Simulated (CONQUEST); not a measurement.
## HgS: equation of state with PBE

The system is HgS.

```
Hg S
1.0
     4.13778    0.00000    0.00000
     0.00000    4.13778    0.00000
     0.00000    0.00000    5.85170
Hg S
2 2
Direct
  0.00000 0.00000 0.00000
  0.50000 0.50000 0.50000
  0.00000 0.50000 0.25000
  0.50000 0.00000 0.75000
```

Measurements of this composition are mostly on another form, of space group No. 152.

```json
{
  "Program": "CONQUEST 1.3",
  "Task": "equation of state",
  "Functional": "PBE",
  "Potentials or basis": "PseudoDojo NC PBE, DZP, grid of 40 × 40 × 60 points",
  "k mesh": "7 × 7 × 5",
  "Occupations": "fermi-dirac, width 0.05 eV",
  "Spin": "no spin polarisation"
}
```

```json
{
 "Equilibrium volume": "27.37 Å³/atom (rough: see the caveat)",
 "Bulk modulus": "45 GPa (rough)"
}
```

Energy against volume, from the lowest point:
```tsv
volume (Å³/atom)	energy (meV/atom)
23.544	103.19
24.045	73.33
24.546	49.19
25.047	30.50
25.548	16.43
26.049	6.41
26.550	0.00
```

All runs of the series together: 3 min on 1 thread of AMD EPYC 9R45 96-Core Processor (Zen 5), on a shared host.

Caveat: the minimum lies near or beyond the end of the volumes run; the DZP basis gives volumes some 2 % larger than converged bases do, and moduli off by several per cent; the basis of atomic orbitals isn't converged, which shifts pressures, moduli and gaps. The run has no spin-orbit coupling, so splittings on Hg are missing.
